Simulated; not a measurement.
Input and command of a calculation (plane waves; scalar-relativistic PAW potentials unless the input names others):

```yaml
crystal:
  lattice:
    - [2.0517686955, 1.1845892102, 9.3130287358]
    - [-2.0517686955, 1.1845892102, 9.3130287358]
    - [0.0, -2.3691784157, 9.3130287364]
  atoms:
    - { symbol: Bi, position: [0.4012601067, 0.4012601067, 0.4012601067] }
    - { symbol: Bi, position: [0.5987398933, 0.5987398933, 0.5987398933] }
    - { symbol: Se, position: [1.0, 0.0, 0.0] }
    - { symbol: Se, position: [0.2094249703, 0.2094249703, 0.2094249703] }
    - { symbol: Se, position: [0.7905750297, 0.7905750297, 0.7905750297] }
basis:
  ecutwfc: "520 ev"
kpoints:
  mp_grid: { grid: [12, 12, 12] }
hamiltonian:
  xc: lda
scf:
  occupations: { method: gaussian, width: 0.02 }
  max_iter: 50
output:
  forces: true
  eigenvalues: true
  stress: true
```

```bash
dft run input.yaml --threads 8 --pin off --max-ram 20480MiB --backend cpu --events-out ev --progress --plain --runs-dir out
```

Question: Will this input run?

Answer: The program refuses it, because of a cutoff in the wrong unit (basis.ecutwfc: 420 → "520 ev"). With the sound run's settings it is accepted.

Abridged log:
```
Error: YAML parse error: error: line 13 column 12: unknown unit factor `ev` — a unit is read by its exact case: `eV` is a unit here, `ev` is not
  --> <input>:13:12
   |
11 |     - { symbol: Se, position: [0.7905750297, 0.7905750297, 0.7905750297] }
12 | basis:
13 |   ecutwfc: "520 ev"
   |            ^ unknown unit factor `ev` — a unit is read by its exact case: `eV` is a unit here, `ev` is not
14 | kpoints:
15 |   mp_grid: { grid: [12, 12, 12] }
   |
```